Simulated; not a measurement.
Co:

```
CELL_PARAMETERS angstrom
2.47056 0.00000 0.00000
-1.23528 2.13957 0.00000
0.00000 0.00000 8.08823
ATOMIC_POSITIONS crystal
Co 0.66667 0.33333 0.75000
Co 0.00000 0.00000 0.50000
Co 0.33333 0.66667 0.25000
Co 0.00000 0.00000 0.00000
```

Base run:

```yaml
Program: an electronic-structure code
Functional: r2SCAN
Potentials_or_basis: all-electron LAPW, scalar-relativistic
Cutoff: 290 eV (chosen from the basis error)
Basis_error_allowed: 0.002 eV/atom
k_mesh: 12 × 12 × 4
Occupations: fermi-dirac, width 0.05 eV
Spin: collinear spin, ferromagnetic start
Starting_moments: "[2.0, 2.0, 2.0, 2.0] μB"
```

Its results: pressure -0.1 GPa; net moment 7.08 μB per cell; site moments Co +1.87, +1.84 μB.

Question: After a change of settings the same cell gave: pressure -14.7 GPa; net moment 6.36 μB per cell; site moments Co +1.63, +1.62 μB. Which change was it?
A. functional from r2SCAN to PBEsol; basis error allowed from 0.002 eV/atom to 0.001 eV/atom
B. functional from r2SCAN to LDA
C. functional from r2SCAN to PBEsol

Answer: B.

Runs at the PBE level aren't shown here.

Timing: 4 timed runs behind this (inputs of 4 atoms) needed 15 to 34 s of wall time each, on 4 threads of AMD EPYC 7R43 (Zen 3) or Intel Xeon 6975P-C (Granite Rapids). The hosts were shared, so the times are rough. The program was a development build.
